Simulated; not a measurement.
GdSi (FeB-type structure)

**The experiment.** The Crystallography Open Database holds a cell as deposited of orthorhombic GdSi (space group Pnma), temperature not stated (1990, doi:10.1107/S0108270189011820): axes, shortest first, 3.858, 5.753, 7.973 Å, 22.12 Å³/atom.

Method: PBE, scalar-relativistic; collinear spin; PAW, 420 eV, 4×8×6 k-mesh, Gaussian smearing of 0.05 eV. The datasets are the program's generated set soft_2.

```
CELL_PARAMETERS angstrom
7.98788 0.00000 0.00000
0.00000 3.87902 0.00000
0.00000 0.00000 5.76152
ATOMIC_POSITIONS crystal
Gd 0.82068 0.25000 0.11480
Gd 0.32068 0.25000 0.38520
Gd 0.17932 0.75000 0.88520
Gd 0.67932 0.75000 0.61480
Si 0.96415 0.25000 0.62544
Si 0.46415 0.25000 0.87456
Si 0.03585 0.75000 0.37456
Si 0.53585 0.75000 0.12544
```

The start was a prototype's sites filled with these elements; the Crystallography Open Database holds the compound in this structure.

Magnetic state: ferromagnetic, site spin moments Gd 7.05 μB.

The geometry was relaxed with PBE and stays fixed; the gap of the first row includes a band path, the others are on their meshes. A negative pressure means that the level wants a smaller cell.

| level | k-mesh | gap (eV) | P (GPa) | largest spin moment (μB) | f electrons (Löwdin) |
| --- | --- | --- | --- | --- | --- |
| PBE | 4×8×6 | metal | 0.0 | 7.05 | 7.09 |
| PBEsol | 4×8×6 | metal | -3.0 | 7.04 | 7.09 |

Give the gap, the largest spin moment and the pressure for LDA (4×8×6).

Gap zero (metallic), pressure -5.1 GPa, largest spin moment 7.00 μB.

**Reading the ladder.**

To first order a pressure P at this geometry moves the equilibrium volume by ΔV/V ≈ P/B0, with B0 = 82 GPa from PBE's equation of state: PBEsol −2.98/82.2 = −3.6 %, about 21.5 Å³/atom; LDA −5.10/82.2 = −6.2 %, about 20.9 Å³/atom (from 22.32). These are estimates, not relaxations, and those over 6 % overshoot where the cell shrinks, since it stiffens.

The database's cell has 22.12 Å³/atom; among these estimates PBE comes closest.

The pressures rise from LDA over PBEsol to PBE. The gradient terms favour an uneven density and so weaken the binding; PBEsol's are smaller than PBE's, and LDA has none.

**Against experiment.** PBE gives 3.879, 5.762, 7.988 Å and 22.32 Å³/atom, +0.9 % in volume (+0.3 % in length) from the database's cell. PBE usually overestimates volumes by a few per cent.

No row holds spin–orbit coupling, which matters for elements this heavy.

Without a U the 4f levels of Gd lie too near the Fermi level, so their share of the states there, and what hangs on it, is overstated. The run wasn't fully tested for a lower electronic state.

Pressures are a third of the stress tensor's trace.

The f count of 7.09 and the site moment of 7.05 μB identify trivalent Gd with a half-filled 4f shell. Large intra-atomic exchange keeps that shell fully polarised, so the moment hardly responds to the functional, while the equilibrium volume does. The volume is probably set mainly by Si–Si bonding and Gd 5d–Si 3p mixing, with the compact 4f shell taking little direct part.

The metallic result fits simple electron counting. In the FeB-type structure silicon forms zigzag chains, and trivalent Gd supplies more electrons than two-bonded Si needs to complete its octet. The surplus should enter Gd 5d and Si–Si antibonding states, giving a conducting polar intermetallic rather than a closed-shell Zintl phase.

GdSi is known to order antiferromagnetically, whereas the state computed here is ferromagnetic. The calculation therefore supports a robust local moment but not a ferromagnetic ground state. The ordering depends on much weaker exchange between sites, carried by the conduction electrons, and would need a comparison of total energies for competing spin arrangements.

Timing: 10 of the runs behind this (inputs of 8 atoms) took 36 s to 3.1 min of wall time each (median 2.5 min), on 4 threads of Arm Neoverse V1. Of these: PBEsol single point, 36 s; LDA single point, 40 s; PBE fixed-volume relaxation (7 runs), 2.4 to 2.8 min each. Launch command: `dft run input.yaml --threads 4 --pin off --max-ram 8192MiB --backend cpu --events-out ev --progress --plain --runs-dir out`. This isn't a like-for-like benchmark. The hosts were shared, so the times are rough. The program was a development build.
